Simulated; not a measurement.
Runs of the program on MgSe. The structure is hexagonal, space group P6_3mc (No. 186). Conventional cell: a = 4.221 Å, b = 4.221 Å, c = 6.817 Å, α = 90.00°, β = 90.00°, γ = 120.00°. Se (site symmetry 3m) has 4 Mg at 2.57 to 2.58 Å as nearest neighbours. Mg (site symmetry 3m) has 4 Se at 2.57 to 2.58 Å as nearest neighbours. The cell comes from a database or a generator and needn't be the stable form of this composition.

```csv
task,level,cutoff (eV),gap on the mesh (eV),pressure (GPa),V0 of scaled cells (Å³/atom),B0 (GPa),largest force (eV/Å)
equation of state,PBEsol,-,-,-,(c),47,-
band structure,LDA,205,2.39,-1.8,-,-,0.01
band structure,PBEsol,204,2.52,(b),-,-,0.01
equation of state,LDA,-,-,-,(a),51,-
```

Alike in all rows: potentials or basis all-electron LAPW, scalar-relativistic; no spin polarisation; cell as given; k mesh 7 × 7 × 4; smearing fermi-dirac 0.05 eV; basis error allowed 0.002 eV/atom.

Task: Estimate the missing entries.

Result: (a) 25.32; (b) -0.3; (c) 26.15.

Caveats: the cell was scaled at fixed shape and fractional positions, which overstates the stiffness of a crystal with free parameters, most of all of layers and chains (some runs).

A k mesh can miss the band edges, and the runs leave out spin-orbit coupling on Se.

Not every run made on this cell is shown here.

Wall times with 4 atoms in the input: LDA band structure, 18 s; PBEsol band structure, 18 s; LDA equation of state, 94 s; PBEsol equation of state, 1.7 min. They ran on 2 threads of Arm Neoverse V2. This isn't a like-for-like benchmark. The hosts were shared, so the times are rough. The program was a development build.
